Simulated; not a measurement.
# BW: the effect of functional

BW:

```xyz
4
Lattice="1.5914 -4.2692 0.0000 1.5914 4.2692 0.0000 0.0000 0.0000 3.1156" Properties=species:S:1:pos:R:3 pbc="T T T"
W     1.5914    3.0344    0.7789
W     1.5914   -3.0344    2.3367
B     1.5914    0.5210    0.7789
B     1.5914   -0.5210    2.3367
```

The cell comes from a database or a generator and needn't be the stable form of this composition.

The cell isn't the ideal one: volume scaled by 1.02.

Alike in all runs:

```yaml
Program: an electronic-structure code
Task: single point
Potentials_or_basis: all-electron LAPW, scalar-relativistic
Basis_error_allowed: 0.002 eV/atom
k_mesh: 9 × 9 × 9
Occupations: fermi-dirac, width 0.05 eV
Spin: no spin polarisation
```

```csv
functional,cutoff,pressure (GPa),largest force (eV/Å)
LDA,249 eV (chosen from the basis error),?,?
PBEsol,247 eV (chosen from the basis error),-10.4,0.04
r2SCAN,247 eV (chosen from the basis error),-7.9,0.06
```

**Question.** What does the run with functional LDA give?

**Answer.** Pressure -16.3 GPa; largest force 0.08 eV/Å.

Wall time of the runs with 4 atoms in the input: PBEsol single point, 50 s; LDA single point, 57 s; r2SCAN single point, 59 s. They ran on 2 threads of AMD EPYC 7R43 (Zen 3). Each time covers all that its run computed. The hosts were shared, so the times are rough. The program was a development build.
